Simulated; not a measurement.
NbRu (C2/m), DFT, PBEsol, all-electron LAPW, scalar-relativistic.

Command: `dft run input.yaml --threads 1 --pin off --max-ram 3072MiB --backend cpu --events-out ev --progress --plain --runs-dir out`

```yaml
crystal:
  lattice:
    - [2.328933252, -1.637125, 0.0]
    - [2.328933252, 1.637125, 0.0]
    - [-0.0144865691, 0.0, 4.2370870204]
  atoms:
    - { symbol: Nb, position: [0.0, 0.0, 0.0], spin: 1.0 }
    - { symbol: Ru, position: [0.5, 0.5, 0.5], spin: 1.0 }
magnetization:
  spin_polarized: true
  initial_magnetization: 2.0
  spin_locking: { lock_magnetization: hard }
kpoints:
  mp_grid: { grid: [12, 12, 8] }
scf:
  occupations: { method: fermi_dirac, width: 0.08 }
  max_iter: 50
  n_extra_bands: 1
  lower_state_search: "off"
hamiltonian:
  xc: pbesol
  pseudopotentials: { kind: all_electron, lapw: { basis_error: 0.001 } }
output:
  forces: true
  stress: true
  eigenvalues: false
```

Q: How does this run end?

A: The calculation finished and met its thresholds. Too few bands are carried for what is asked.
```
Warning: the band count 30 (scf.n_extra_bands) hosts the net moment |M| = 2.0000 μB (N_el = 55) but caps the reachable moment at 2·n_bands − N_el = 5.0000 μB, below the 35 bands that the automatic rule leaves for it — a moment growing past the seed, or the majority channel's smearing tail, pins there with fewer empty majority states than that count leaves; raise or omit scf.n_extra_bands unless the cap is intended
settings of this run that can trade accuracy for cost: output.eigenvalues: false. Do not mix this run's numbers with those of runs without the same settings; the input reference describes each key
LAPW: plane waves up to 8.311 Å⁻¹, error target 1.0e-3 eV per atom; small_component_spin mean_spin; Nb in spheres of 1.312 Å, 29 of its electrons in bands, Dirac shells []; Ru in spheres of 1.366 Å, 26 of its electrons in bands, Dirac shells [] (how accurate: hamiltonian.pseudopotentials.lapw.basis_error, Limitations)
scf.n_extra_bands = 1 over 29 filled bands (N_el = 55.0): the run solves 30 bands
Engine: dft
Pseudopotentials: kind: all_electron
Pseudopotential: Nb, LAPW, valence charge 29, lapw/all_electron/scalar/gaussian/Nb, Koelling and Harmon's equation, gaussian nucleus
Pseudopotential: Ru, LAPW, valence charge 26, lapw/all_electron/scalar/gaussian/Ru, Koelling and Harmon's equation, gaussian nucleus
Functional definition: PBEsol
  exchange = pbesol_x
  correlation = pbesol_c
Crystal: 2 atoms, lattice volume = 32.310 Å³
Basis set: ecut = 263.1604723720165 eV, 313 PW (Γ), exchange–correlation at level 2
Bands: 30, of which v1, the nominal top of the filled ones, is band 28 counted from 1 (27 counted from 0)
Symmetry: 4 space group operations
Space group: C2/m (ITA 12), of the structure as read, at distance tolerance 3.2e-5 Å
Magnetic group: BNS 12.58 (UNI 65), of the structure as read, at distance tolerance 3.2e-5 Å
k-points: 320 of 1152
Non-local potential: Nb, projectors of the file, none
Non-local potential: Ru, projectors of the file, none
Initial density: superposition of atomic densities (chi_scale 0.1, normalization cell)
Starting moments: Σ|m| = 2 μB on 2 of 2 sites
Initial wavefunctions: plane waves of lowest kinetic energy (no species holds an atomic orbital)
Functional: x = pbesol(κ = 0.804, μ = 0.12345679012345678), c = pbesol(β = 0.046)
iter 1 solved again at ethr=1.09e-3 eV; its pass at ethr=1.00e-1 eV (dr2=5.99e-1 eV) is discarded
SCF iter   1: F=—  HF=-227122.487136 eV  |F-HF|=—  |Δ(HF+E_count)|=         —  Δρ=2.83e-2 (↑2.83e-2 ↓2.62e-2)  dr2=6.00e-1  dr2_m=2.15e-2  M=2.000 μB ∫|m|=2.000 μB  β_m=0.30  ethr=1.09e-3  ⟨swp⟩=2.0  Hψ=119842  notcnv=0
preconditioner: auto → Kerker (q_TF=auto, 2.981 Å⁻¹)  [metal: Δε(μ)=0.003 eV  Ē_g=4.485 eV  σ=0.080 eV  W_gap=0.01  n_scr=18 (ndim 8)  ℏωp=23.6 eV  f_vac=0.000  D(μ)=1.62/eV (n_scr^D=18)]
spin=Collinear: Kerker preconditioning applied to the charge; magnetization (m = ρ↑ − ρ↓) channel mixes plain (no charge-response kernel on spin).
SCF iter   2: F=—  HF=-227121.775776 eV  |F-HF|=—  |Δ(HF+E_count)|=   7.11e-1  Δρ=2.50e-2 (↑2.50e-2 ↓1.97e-2)  dr2=1.12e0  dr2_m=7.56e-3  M=2.000 μB ∫|m|=2.000 μB  β_m=0.35  ethr=1.09e-3  ⟨swp⟩=2.0  Hψ=62090  notcnv=0
[...]
the basis was enlarged: its passes take 1.1 MiB over the memory plan, 2 of 2 planned eigensolver slots
SCF iter   6: F=—  HF=-227121.459975 eV  |F-HF|=—  |Δ(HF+E_count)|=   2.92e-4  Δρ=5.87e-4 (↑5.87e-4 ↓5.58e-4)  dr2=6.40e-4  dr2_m=3.40e-6  M=2.000 μB ∫|m|=2.000 μB  β_m=0.85  ethr=8.72e-6  ⟨swp⟩=2.0  Hψ=60888  notcnv=0
SCF iter   7: F=—  HF=-227121.459918 eV  |F-HF|=—  |Δ(HF+E_count)|=   5.65e-5  Δρ=1.83e-4 (↑1.71e-4 ↓1.83e-4)  dr2=5.22e-5  dr2_m=3.61e-7  M=2.000 μB ∫|m|=2.000 μB  β_m=0.93  ethr=1.16e-6  ⟨swp⟩=2.0  Hψ=60890  notcnv=0
SCF iter   8: F=—  HF=-227121.459918 eV  |F-HF|=—  |Δ(HF+E_count)|=   1.07e-7  Δρ=7.08e-5 (↑4.37e-5 ↓7.08e-5)  dr2=1.13e-5  dr2_m=9.16e-8  M=2.000 μB ∫|m|=2.000 μB  β_m=0.90  ethr=9.50e-8  ⟨swp⟩=2.0  Hψ=60892  notcnv=0
SCF iter   9: F=—  HF=-227121.459916 eV  |F-HF|=—  |Δ(HF+E_count)|=   2.26e-6  Δρ=9.59e-6 (↑9.59e-6 ↓9.55e-6)  dr2=9.42e-8  dr2_m=1.25e-8  M=2.000 μB ∫|m|=2.000 μB  β_m=0.95  ethr=2.06e-8  ⟨swp⟩=2.0  Hψ=60893  notcnv=0
SCF iter  10: F=—  HF=-227121.459916 eV  |F-HF|=—  |Δ(HF+E_count)|=   2.44e-8  Δρ=7.60e-6 (↑4.27e-6 ↓7.60e-6)  dr2=1.40e-7  dr2_m=1.11e-9  M=2.000 μB ∫|m|=2.000 μB  β_m=0.85  ethr=1.71e-10  ⟨swp⟩=2.1  Hψ=60972  notcnv=0
SCF iter  11: F=-227121.459916 eV  HF=-227121.459916 eV  |F-HF|=6.40e-10  |Δ(HF+E_count)|=   4.28e-8  Δρ=8.77e-7 (↑8.77e-7 ↓7.43e-7)  dr2=8.24e-10  dr2_m=1.91e-11  M=2.000 μB ∫|m|=2.000 μB  ethr=1.71e-10  ⟨swp⟩=2.0  Hψ=60892  notcnv=0
SCF 1 converged in 11 iterations: F = -227121.459916 eV  dr2 = 8.24e-10
SCF converged after 11 iterations
Stability checked in part: among states of this total moment the steps that led to this state did not find it unstable. No probe was made; neither looks for a lower state of another moment (fixed_total_moment; see scf.lower_state_search)
Magnetization: 2.0000 μB (28.5000 up, 26.5000 down)
Absolute magnetization: 2.0004 μB (∫|ρ↑−ρ↓|)
Spin contamination: 0.0049 ħ² per cell (⟨S²⟩ above its minimum at these occupations)
Per-site moments (μB) at R_I (Å): [(0.5044417751118999, 1.311836439158473), (1.2504910151387243, 1.3655610139235188)]
Free energy (F): -227121.459916 eV
Harris-Foulkes:  -227121.459916 eV  (|F-HF|=6.40e-10)
Internal energy: -227121.423014 eV  (E = F + TS)
E sigma→0 (E₀):  -227121.441465 eV
Entropy (-TS):   -0.036902 eV (-18.451 meV/atom)
Fermi energy:    21.970319 (↑ 22.634002, ↓ 21.306637) eV
--- Per-component energies (eV) ---
  E_band       = -6199.216991
  E_kinetic    = 235606.855608
  E_xc         = -6760.565339
  E_electrostatic = -455967.713283  (all electrons and nuclei)
  E_smearing   = -0.036902  (= −TS)
  E_closure    = 0.000000  (closes the sum)
  E_atoms      = -227100.850426  (free atoms, spherical and without spin; not in F)
  Σ components = -227121.459916   (vs F -227121.459916, Δ=0.00e0)
  Basis errors (estimates in eV, not in F): energy 2.4e-4 per atom: plane waves 2.0e-4 (1.5e-4 summed), levels above the bands 7.2e-7, relativity 1.9e-8, radial functions 3.7e-5, core shells 1.5e-6; eigenvalues (radial functions only) 1.4e-6; not estimated: angular momenta, meshes, grids; target (lapw.basis_error) 1.0e-3; muffin-tin radii Nb 1.312 Å, Ru 1.366 Å
--- Forces (eV/Å), atoms counted from 1 ---
  atom   1  Nb    -0.00000000     0.00000000     0.00000000
  atom   2  Ru     0.00000000     0.00000000     0.00000000
  max |Σ_I F_I| component: 1.97e-31 eV/Å
--- Stress (GPa, compression-positive) ---
      -10.996342       0.000000       0.130417
        0.000000      -1.209343      -0.000000
        0.130417      -0.000000      -0.428311
  P = ⅓ Tr σ = -4.2113 GPa (-42.113 kbar)
settings of this run that can trade accuracy for cost: output.eigenvalues: false. Do not mix this run's numbers with those of runs without the same settings; the input reference describes each key
```

The run behind this (2 atoms in its input) needed 3.2 min of wall time on one thread of Arm Neoverse V1, with a peak memory of 1.5 GiB. The machine was shared, so the time is rough. The program was a development build.
